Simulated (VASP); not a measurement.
Li2HN, 16 atoms in the cell. It takes space group Pnma (No. 62, orthorhombic). Conventional cell: a = 7.839 Å, b = 3.600 Å, c = 4.917 Å, α = 90.00°, β = 90.00°, γ = 90.00°. Li (site symmetry m) is surrounded by 4 N at 2.14 to 2.32 Å and 1 H at 2.26 Å and 5 Li at 2.33 to 2.43 Å. Li (site symmetry m) is surrounded by 3 N at 1.90 to 2.09 Å and 2 H at 2.05 Å. H (site symmetry m) is surrounded by 1 N at 1.03 Å. N (site symmetry m) has 1 H at 1.03 Å as nearest neighbours. The cell comes from a database or a generator and needn't be the stable form of this composition.

* Program: VASP 6.6.1
* Task: electric field gradients
* Functional: PBE
* Potentials or basis: VASP PAW PBE potentials, release 64 (Li_sv, H, N)
* Cutoff: 520 eV
* k mesh: 4 × 8 × 6, shifted
* Occupations: fermi-dirac, width 0.02 eV
* Spin: no spin polarisation
* Dipole correction: no
* Further INCAR settings: LREAL = Auto; ALGO = Normal; EDIFF = 1e-08; NBANDS = 38

Potentials or basis: VASP PAW PBE potentials, release 64 (Li_sv, H, N).

Run with:

```sh
$ cat potpaw_PBE.64/Li_sv/POTCAR potpaw_PBE.64/H/POTCAR potpaw_PBE.64/N/POTCAR > POTCAR
$ mpirun -np 1 vasp_std > vasp.out
```

Hardware: 1 thread of Intel(R) Xeon(R) 6975P-C (Granite Rapids) (shared host).

Task: How long does it take, and how much memory?

Result: Wall time 3.1 min on 1 thread of Intel(R) Xeon(R) 6975P-C (Granite Rapids) (shared host), peak memory 0.28 GiB. Counts: scf iterations 21, k points 24.
